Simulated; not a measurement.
## K3HS2O8, one structure, two calculations

Cell: a computed structure from the Materials Project (it need not be an observed phase) whose atoms were relaxed with PBE, the cell held.

```cif
data_K3HS2O8
_symmetry_space_group_name_H-M 'C2/m'
_symmetry_Int_Tables_number 12
_cell_length_a 9.7549
_cell_length_b 5.8372
_cell_length_c 7.8040
_cell_angle_alpha 90.000
_cell_angle_beta 110.110
_cell_angle_gamma 90.000
loop_
_atom_site_label
_atom_site_type_symbol
_atom_site_symmetry_multiplicity
_atom_site_Wyckoff_symbol
_atom_site_fract_x
_atom_site_fract_y
_atom_site_fract_z
K1 K 4 i 0.1998 0.0000 0.6077
K3 K 2 a 0.0000 0.0000 0.0000
H H 2 b 0.5000 0.0000 0.0000
S S 4 i 0.4218 0.0000 0.2357
O7 O 8 j 0.4911 0.7892 0.6954
O9 O 4 i 0.7175 0.0000 0.7285
O13 O 4 i 0.3831 0.0000 0.0244
```

One atom of each set is listed; the run and its k-mesh use a cell of 14 atoms with edges of 5.68, 5.68, 7.80 Å.

First run. Level of theory: DFT, PBE, plane waves and PAW, scalar-relativistic, 420 eV cutoff, Γ-centred 4×4×3 k-points, Fermi–Dirac smearing 0.02 eV.

```tsv
site	V_zz (10²¹ V/m²)	η
K1	0.82	0.75
K3	-1.92	0.42
H	-0.36	1.00
S	2.95	0.13
O7	13.34	0.05
O9	13.16	0.05
O13	13.50	0.59
```

Second run. The same atoms and settings, except that the gradients are read without the response of the frozen cores to their surroundings (frozen_core: stored), which the first run includes.

(1) What does the second run give?

Answers

(1) 

```
site   V_zz     η  change of V_zz
  K1   0.81  0.76           -0.01
  K3  -1.86  0.42           +0.06
   H   0.36  1.00               –
   S   2.90  0.14           -0.05
  O7  13.74  0.05           +0.40
  O9  13.56  0.05           +0.40
 O13  13.87  0.59           +0.37
```

The largest change of V_zz along a kept axis is on O9, from 13.16 to 13.56. In per cent, |V_zz| changes by -3 to -2 on K, -2 on S, +3 on O (all sites that start above 0.5). On H the largest principal value lies along another axis in the second run, so the two V_zz can't be compared directly.

Timing: of two timed runs behind this (inputs of 14 atoms), the shorter took 18 s of wall time and the longer 59 s, on one thread of Arm Neoverse V1. Launch command: `dft run input.yaml --threads 1 --pin off --max-ram 2560MiB --backend cpu --events-out ev --progress --plain --runs-dir out`. The hosts were shared, and the program was a development build.
